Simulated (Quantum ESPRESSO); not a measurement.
# SiC (Moissanite 3C) (F-43m) in Quantum ESPRESSO: notebook, part 4 of 4

Quantum ESPRESSO 7.5. Earlier steps stand in the parts before.

### Step 5. Phonons, WC

pw.in

```
&CONTROL
  calculation = 'scf'
  prefix = 'pwscf'
  outdir = './tmp'
  pseudo_dir = './pseudo'
  tprnfor = .true.
  tstress = .true.
  disk_io = 'low'
/
&SYSTEM
  ibrav = 0
  nat = 2
  ntyp = 2
  ecutwfc = 82
  nbnd = 9
  input_dft = 'wc'
  occupations = 'smearing'
  smearing = 'fd'
  degauss = 0.00367493
/
&ELECTRONS
  conv_thr = 4d-10
  electron_maxstep = 120
  mixing_beta = 0.5
/
ATOMIC_SPECIES
Si    28.0850 Si.upf
C     12.0110 C.upf
CELL_PARAMETERS angstrom
   0.0000000000    2.1790000000    2.1790000000
   2.1790000000    0.0000000000    2.1790000000
   2.1790000000    2.1790000000    0.0000000000
ATOMIC_POSITIONS crystal
Si     0.0000000000    0.0000000000    0.0000000000
C      0.7500000000    0.7500000000    0.7500000000
K_POINTS automatic
6 6 6 1 1 1
```

relax.in

```
&CONTROL
  calculation = 'vc-relax'
  prefix = 'pwscf'
  outdir = './tmp'
  pseudo_dir = './pseudo'
  tprnfor = .true.
  tstress = .true.
  disk_io = 'low'
  nstep = 40
  forc_conv_thr = 0.0001
  etot_conv_thr = 1d-06
/
&SYSTEM
  ibrav = 0
  nat = 2
  ntyp = 2
  ecutwfc = 82
  nbnd = 9
  input_dft = 'wc'
  occupations = 'smearing'
  smearing = 'fd'
  degauss = 0.00367493
/
&ELECTRONS
  conv_thr = 4d-10
  electron_maxstep = 120
  mixing_beta = 0.5
/
&IONS
  ion_dynamics = 'bfgs'
/
&CELL
  cell_dynamics = 'bfgs'
  press = 0
  press_conv_thr = 0.2
/
ATOMIC_SPECIES
Si    28.0850 Si.upf
C     12.0110 C.upf
CELL_PARAMETERS angstrom
   0.0000000000    2.1790000000    2.1790000000
   2.1790000000    0.0000000000    2.1790000000
   2.1790000000    2.1790000000    0.0000000000
ATOMIC_POSITIONS crystal
Si     0.0000000000    0.0000000000    0.0000000000
C      0.7500000000    0.7500000000    0.7500000000
K_POINTS automatic
6 6 6 1 1 1
```

scf2.in

```
&CONTROL
  calculation = 'scf'
  prefix = 'pwscf'
  outdir = './tmp'
  pseudo_dir = './pseudo'
  tprnfor = .true.
  tstress = .true.
  disk_io = 'low'
/
&SYSTEM
  ibrav = 0
  nat = 2
  ntyp = 2
  ecutwfc = 82
  nbnd = 9
  input_dft = 'wc'
  occupations = 'fixed'
/
&ELECTRONS
  conv_thr = 1d-13
  electron_maxstep = 120
  mixing_beta = 0.5
  startingpot = 'file'
  startingwfc = 'file'
/
ATOMIC_SPECIES
Si    28.0850 Si.upf
C     12.0110 C.upf
CELL_PARAMETERS angstrom
   0.0000000000    2.1835063426    2.1835063426
   2.1835063426    0.0000000000    2.1835063426
   2.1835063426    2.1835063426    0.0000000000
ATOMIC_POSITIONS crystal
Si     0.0000000000    0.0000000000    0.0000000000
C      0.7500000000    0.7500000000    0.7500000000
K_POINTS automatic
6 6 6 1 1 1
```

ph.in

```
phonons of SiC
&INPUTPH
  prefix = 'pwscf'
  outdir = './tmp'
  tr2_ph = 1d-16
  fildyn = 'dyn'
  niter_ph = 60
  alpha_mix(1) = 0.7
  epsil = .true.
/
0.0000000000 0.0000000000 0.0000000000
```

dynmat.in

```
&INPUT
  fildyn = 'dyn'
  asr = 'crystal'
  lperm = .true.
  filout = 'dynmat.disp'
  fileig = 'dynmat.eig'
/
```

dynmat_lo.in

```
&INPUT
  fildyn = 'dyn'
  asr = 'crystal'
  filout = 'dynmat_lo.disp'
  fileig = 'dynmat_lo.eig'
  q(1) = 0
  q(2) = 0
  q(3) = 1
/
```

Potentials or basis: PseudoDojo 0.4.1 SR PBE standard.

Started as:

```console
> OMP_NUM_THREADS=1 pw.x -in pw.in > pw.out
> OMP_NUM_THREADS=1 pw.x -in relax.in > relax.out
> OMP_NUM_THREADS=1 pw.x -in scf2.in > scf2.out
> OMP_NUM_THREADS=1 ph.x -in ph.in > ph.out
> OMP_NUM_THREADS=1 dynmat.x -in dynmat.in > dynmat.out
> OMP_NUM_THREADS=1 dynmat.x -in dynmat_lo.in > dynmat_lo.out
```

pw.out:

```text
This program is part of the open-source Quantum ESPRESSO suite
     for quantum simulation of materials; please cite
         "P. Giannozzi et al., J. Phys.:Condens. Matter 21 395502 (2009);
         "P. Giannozzi et al., J. Phys.:Condens. Matter 29 465901 (2017);
         "P. Giannozzi et al., J. Chem. Phys. 152 154105 (2020);
     in publications or presentations arising from this work. More details at

     IMPORTANT: XC functional enforced from input :
     Exchange-correlation= WC
                           (   1   4  11   4   0   0   0)
     Any further DFT definition will be discarded
     Please, verify this is what you really want

     Message from routine setup:
     using ibrav=0 with symmetry is DISCOURAGED, use correct ibrav instead

     G-vector sticks info
     --------------------
     sticks:   dense  smooth     PW     G-vecs:    dense   smooth      PW
     Sum         769     769    241                14067    14067    2421

     Using Slab Decomposition

     bravais-lattice index     =            0
     lattice parameter (alat)  =       5.8233  a.u.
     unit-cell volume          =     139.6363 (a.u.)^3
     number of atoms/cell      =            2
     number of atomic types    =            2
     number of electrons       =         8.00
     number of Kohn-Sham states=            9
     kinetic-energy cutoff     =      82.0000  Ry
     charge density cutoff     =     328.0000  Ry
     scf convergence threshold =      4.0E-10
     mixing beta               =       0.5000
     number of iterations used =            8  plain     mixing
[... 79 lines left out ...]
        k(   28) = (  -0.2946278  -0.2946278   0.8838835), wk =   0.0555556

     Dense  grid:    14067 G-vectors     FFT dimensions: (  36,  36,  36)

     Initial potential from superposition of free atoms

     starting charge       7.9993, renormalised to       8.0000
     Starting wfcs are    8 randomized atomic wfcs +    1 random wfcs

     Self-consistent Calculation

     iteration #  1     ecut=    82.00 Ry     beta= 0.50
     Davidson diagonalization with overlap
     ethr =  1.00E-02,  avg # of iterations =  5.9

     total energy              =     -20.41573000 Ry
     estimated scf accuracy    <       0.42797776 Ry
[... 50 lines left out ...]
     iteration #  9     ecut=    82.00 Ry     beta= 0.50
     Davidson diagonalization with overlap
     ethr =  8.82E-12,  avg # of iterations =  2.8

     End of self-consistent calculation

          k = 0.0589 0.0589 0.0589 (  1777 PWs)   bands (ev):

    -5.8460   8.7306   9.3692   9.3692  15.8546  16.8944  16.9279  16.9279
    23.2039
[... 73 lines left out ...]
    -1.1846   2.0046   5.7661   6.3633  11.1996  14.1891  22.9497  22.9585
    23.8797

          k =-0.5303 0.1768-0.0589 (  1744 PWs)   bands (ev):

    -2.2021   3.1288   5.5077   6.5252  12.9703  16.0623  19.7136  21.7438
    23.2971

          k =-0.4125 0.0589 0.0589 (  1747 PWs)   bands (ev):
[... 51 lines left out ...]
    -2.0703   1.4021   6.3543   7.9449  14.5347  17.1258  17.9672  20.5844
    24.0469

     the Fermi energy is    10.2752 ev

!    total energy              =     -20.52161662 Ry
     estimated scf accuracy    <          1.5E-10 Ry
     smearing contrib. (-TS)   =      -0.00000000 Ry
     internal energy E=F+TS    =     -20.52161662 Ry

     The total energy is F=E-TS. E is the sum of the following terms:
     one-electron contribution =       5.63171964 Ry
     hartree contribution      =       2.30780798 Ry
     xc contribution           =      -7.52992247 Ry
     ewald contribution        =     -20.93122177 Ry

     convergence has been achieved in   9 iterations

     Forces acting on atoms (cartesian axes, Ry/au):

     atom    1 type  1   force =     0.00000000    0.00000000    0.00000000
     atom    2 type  2   force =     0.00000000    0.00000000    0.00000000

     Total force =     0.000000     Total SCF correction =     0.000000

     Computing stress (Cartesian axis) and pressure

          total   stress  (Ry/bohr**3)                   (kbar)     P=       13.75
   0.00009345  -0.00000000   0.00000000           13.75       -0.00        0.00
   0.00000000   0.00009345  -0.00000000            0.00       13.75       -0.00
   0.00000000  -0.00000000   0.00009345            0.00       -0.00       13.75

=------------------------------------------------------------------------------=
   JOB DONE.
=------------------------------------------------------------------------------=
```

scf2.out:

```text
This program is part of the open-source Quantum ESPRESSO suite
     for quantum simulation of materials; please cite
         "P. Giannozzi et al., J. Phys.:Condens. Matter 21 395502 (2009);
         "P. Giannozzi et al., J. Phys.:Condens. Matter 29 465901 (2017);
         "P. Giannozzi et al., J. Chem. Phys. 152 154105 (2020);
[... 295 lines left out ...]
  -0.00000000   0.00000023   0.00000000           -0.00        0.03        0.00
  -0.00000000   0.00000000   0.00000023           -0.00        0.00        0.03

=------------------------------------------------------------------------------=
   JOB DONE.
=------------------------------------------------------------------------------=
```

Wall time 51 s (1 thread of Intel Xeon 6975P-C (Granite Rapids), shared host); peak memory 0.06 GiB.

Results:

* Free energy: -279.2114 eV
* Relaxed volume: 10.41 Å³/atom
* Relaxed cell: a = 3.088 Å, b = 3.088 Å, c = 3.088 Å, α = 60.00°, β = 60.00°, γ = 60.00°
* Space group after relaxing (to 0.05 Å): F-43m (No. 216)
* Pressure after relaxing: 0.0 GPa
* Electronic dielectric tensor (diagonal): 7.03
* Born charges (mean of the diagonal): Si +2.71; C -2.71 e
* Highest phonon frequency at Γ, LO-TO splitting left out: 784 cm⁻¹
* Static dielectric tensor (diagonal): 10.38

Step by step:
```
step  energy change (eV)  largest force (eV/Å)  pressure (GPa)  volume (Å³)
   1              0.0000                0.0000            1.37        20.69
   2             -0.0005                0.0000           -0.18        20.84
   3             -0.0005                0.0000            0.00        20.82
```

Final structure:
```
Si C
1.0
     0.00000    2.18351    2.18351
     2.18351    0.00000    2.18351
     2.18351    2.18351    0.00000
Si C
1 1
Direct
  0.00000 0.00000 0.00000
  0.75000 0.75000 0.75000
```

Phonon frequencies in cm⁻¹ (negative: imaginary):
```
              q point        frequencies
(0.000, 0.000, 0.000)  1 1 1 784 784 784
```

Electronic dielectric tensor:
```
7.03 0.00 0.00
0.00 7.03 0.00
0.00 0.00 7.03
```

Born effective charge tensors (e):
atom 1, Si
```
2.71 0.00 0.00
0.00 2.71 0.00
0.00 0.00 2.71
```
atom 2, C
```
-2.71  0.00  0.00
 0.00 -2.71  0.00
 0.00  0.00 -2.71
```

Optical modes at Γ, degenerate ones joined, polar ones without the macroscopic field:
| cm⁻¹ | components | symmetry | active in | IR intensity, summed ((D/Å)²/amu) |
| --- | --- | --- | --- | --- |
| 784 | 3 | T2 | IR and Raman | 60.27 |

Zone-centre frequencies without and with the macroscopic field along z (cm⁻¹):
|  | optical modes in rising order |
| --- | --- |
| without | 784 784 784 |
| with the field | 784 784 953 |

Static dielectric tensor, electrons and zone-centre modes:
```
10.38  0.00  0.00
 0.00 10.38  0.00
 0.00  0.00 10.38
```

Caveat: the potentials were made for another functional, which shifts forces and pressure.

### Step 6. Overview

| level | potentials or basis | cutoff (eV) | pressure (GPa) |
| --- | --- | --- | --- |
| PBE | JTH 2.0 PBE | 490 | - |
| RPBE | PseudoDojo 0.4.1 SR PBE standard | 1116 | 4.1 |
| WC | PseudoDojo 0.4.1 SR PBE standard | 1116 | 0.0 |

Alike in all rows: task phonons; no spin polarisation; cell relaxed; k mesh 6 × 6 × 6, shifted; smearing fermi-dirac 0.05 eV.

Caveats: the potentials were made for another functional, which shifts forces and pressure (some runs); the cutoff is low for these files, which shifts pressure and relaxed volume (some runs); the cell is more than 3 GPa from zero pressure, which shifts response properties (some runs).

Absolute energies hang on the potentials; compare differences alone.

### Step 7. Against experiment

Step 2. Against the measured high-frequency dielectric constant of SiC, 6.49 (quoted in “Infrared properties of SiC particles”, 1999, arxiv:astro-ph/9903031), the calculated 7.01 is off by +8.0 %.

Step 3. Measured high-frequency dielectric constant of SiC: 6.49 (quoted in “Infrared properties of SiC particles”, 1999, arxiv:astro-ph/9903031). This calculation gives 6.93 (+6.8 %).

Step 4. A measured high-frequency dielectric constant of SiC is 6.49 (quoted in “Infrared properties of SiC particles”, 1999, arxiv:astro-ph/9903031); the calculated 6.88 misses it by +6.0 %.

Step 5. Against the measured high-frequency dielectric constant of SiC, 6.49 (quoted in “Infrared properties of SiC particles”, 1999, arxiv:astro-ph/9903031), the calculated 7.03 is off by +8.3 %.
